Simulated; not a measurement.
**SbH3OF6: 123Sb NMR of the central transition**

Cell: a computed structure from the Materials Project (it need not be an observed phase), atoms as given.

```cif
data_SbH3OF6
_symmetry_space_group_name_H-M 'I2_13'
_symmetry_Int_Tables_number 199
_cell_length_a 10.2270
_cell_length_b 10.2270
_cell_length_c 10.2270
_cell_angle_alpha 90.000
_cell_angle_beta 90.000
_cell_angle_gamma 90.000
loop_
_atom_site_label
_atom_site_type_symbol
_atom_site_symmetry_multiplicity
_atom_site_Wyckoff_symbol
_atom_site_fract_x
_atom_site_fract_y
_atom_site_fract_z
Sb Sb 8 a 0.7575 0.2575 0.2425
H H 24 c 0.5462 0.9431 0.4328
O O 8 a 0.0034 0.5034 0.9966
F21 F 24 c 0.8992 0.3586 0.3068
F33 F 24 c 0.6154 0.1446 0.1864
```

One atom of each set is listed; the run and its k-mesh use a cell of 44 atoms with edges of 8.86, 8.86, 8.86 Å.

Computed with an electronic-structure code: DFT, r2SCAN, plane waves and PAW, scalar-relativistic, 500 eV cutoff, Γ-centred 3×3×3 k-points, Fermi–Dirac smearing 0.02 eV.

123Sb has I = 7/2 and Q = -692.0 mb (Pyykkö 2018); at 16.4 T its Larmor frequency is ν₀ = 91.1 MHz (from the bare nuclear moment; shielding lowers the observed one by a per cent or two). Only the quadrupole interaction is simulated: positions count from each site's isotropic chemical shift, and J coupling is left out, as are shift anisotropy and dipolar coupling, which fast spinning averages.

**Question.** Simulate the second-order pattern (fast magic-angle spinning, Gaussian broadening 1 kHz) of site Sb (6 F at 1.90–1.94 Å).

**Answer.** The calculation gives C_Q = -22.1 MHz and η = 0.00, so ν_Q = 1.58 MHz and the centre of gravity lies at -151 ppm (-13.7 kHz).

offset (kHz), height and a bar:
```
   -35.75          0 
   -34.91          0 
   -34.07          3 #
   -33.23          4 #
   -32.39          5 #
   -31.55          4 #
   -30.71          5 #
   -29.87          5 #
   -29.03          5 #
   -28.19          5 #
   -27.35          5 ##
   -26.51          5 ##
   -25.67          5 ##
   -24.83          6 ##
   -23.99          6 ##
   -23.15          6 ##
   -22.31         13 ####
   -21.47         66 ####################
   -20.63         72 #####################
   -19.79         50 ###############
   -18.95         42 #############
   -18.12         37 ###########
   -17.28         36 ###########
   -16.44         34 ##########
   -15.60         33 ##########
   -14.76         33 ##########
   -13.92         32 ##########
   -13.08         32 ##########
   -12.24         33 ##########
   -11.40         34 ##########
   -10.56         35 ###########
    -9.72         37 ###########
    -8.88         40 ############
    -8.04         44 #############
    -7.20         51 ###############
    -6.36         65 ###################
    -5.52        100 ##############################
    -4.68         67 ####################
    -3.84          4 #
    -3.00          0
```

An axis of threefold or higher order runs through Sb, so V_zz lies along it and η is zero.

The largest force is 0.6 eV/Å, so the atoms aren't at the calculated equilibrium and relaxing them would move these values. Without spin–orbit coupling (the program notes it for Sb) the gradients can shift by some per cent, and by up to a factor of two, as the program warns. With these PAW files V_zz is typically within 2 to 3 % of all-electron values, but misses above 10 % occur on Sb.

Cost: the run behind this (44 atoms in its input) needed 2.6 min (wall time) on one thread of Arm Neoverse V1. The command was `dft run input.yaml --threads 1 --pin off --max-ram 2560MiB --backend cpu --events-out ev --progress --plain --runs-dir out`. The host was shared, so the time is rough. The program was a development build.
